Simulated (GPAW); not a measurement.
Crystal: Re.

```
Re
1.0
    -0.01469    1.93168    2.00390
     1.95911   -0.00236    1.99156
     1.98107    1.94131   -0.02432
Re
1
Direct
  0.00000 0.00000 0.00000
```

This isn't the form of Re at room conditions, which is hcp.

The cell isn't the ideal one: cell sheared at random, sigma 0.01, atoms nudged by 0.01 Å.

| Item | Value |
| --- | --- |
| Program | GPAW 26.7.0 |
| Task | relaxation of cell and atoms |
| Functional | BP86 |
| Potentials or basis | PAW data sets generated in the run's folder for this functional |
| Cutoff | 600 eV |
| Basis | pw |
| k mesh | 11 × 12 × 11 |
| Occupations | fermi-dirac, width 0.05 eV |
| Spin | no spin polarisation |

At the start: pressure -8.6 GPa; volume 15.40 Å³/atom.

Task: Where does the relaxation end?

Result: Over 24 steps the energy falls by 24.0 meV/atom and the volume is 15.00 Å³/atom (-2.6 %); space group Fm-3m (No. 225, to 0.05 Å).

Step by step:
```csv
step,energy change (eV),largest force (eV/Å),pressure (GPa),volume (Å³)
1,0.0000,0.0000,-8.60,15.40
2,-0.0175,0.0000,-0.39,15.02
3,-0.0153,0.0000,8.31,14.67
4,-0.0192,0.0000,6.09,14.76
5,-0.0231,0.0000,2.36,14.90
6,-0.0235,0.0000,-1.77,15.08
7,-0.0236,0.0000,-1.66,15.07
8,-0.0237,0.0000,-1.45,15.06
9,-0.0238,0.0000,-1.15,15.05
10,-0.0239,0.0000,-0.78,15.03
11,-0.0240,0.0000,-0.35,15.01
12,-0.0240,0.0000,0.08,15.00
13,-0.0240,0.0000,0.46,14.98
14,-0.0240,0.0000,0.45,14.98
15,-0.0240,0.0000,0.44,14.98
16,-0.0240,0.0000,0.42,14.98
17,-0.0240,0.0000,0.39,14.98
18,-0.0240,0.0000,0.36,14.98
19,-0.0240,0.0000,0.32,14.99
20,-0.0240,0.0000,0.27,14.99
21,-0.0240,0.0000,0.22,14.99
22,-0.0240,0.0000,0.16,14.99
23,-0.0240,0.0000,0.08,15.00
24,-0.0240,0.0000,0.00,15.00
```

Final structure:
```
Re
1.0
     0.00323    1.95209    1.96065
     1.96290    0.00023    1.96363
     1.95986    1.95208    0.00326
Re
1
Direct
  0.00000 0.00000 0.00000
```

Caveat: the real-space grid changes only in steps as the cell moves.

Time and hardware: the BP86 cell relaxation behind this needed 21 min of wall time on one thread of Arm Neoverse V1. The host was shared, so the time is rough.
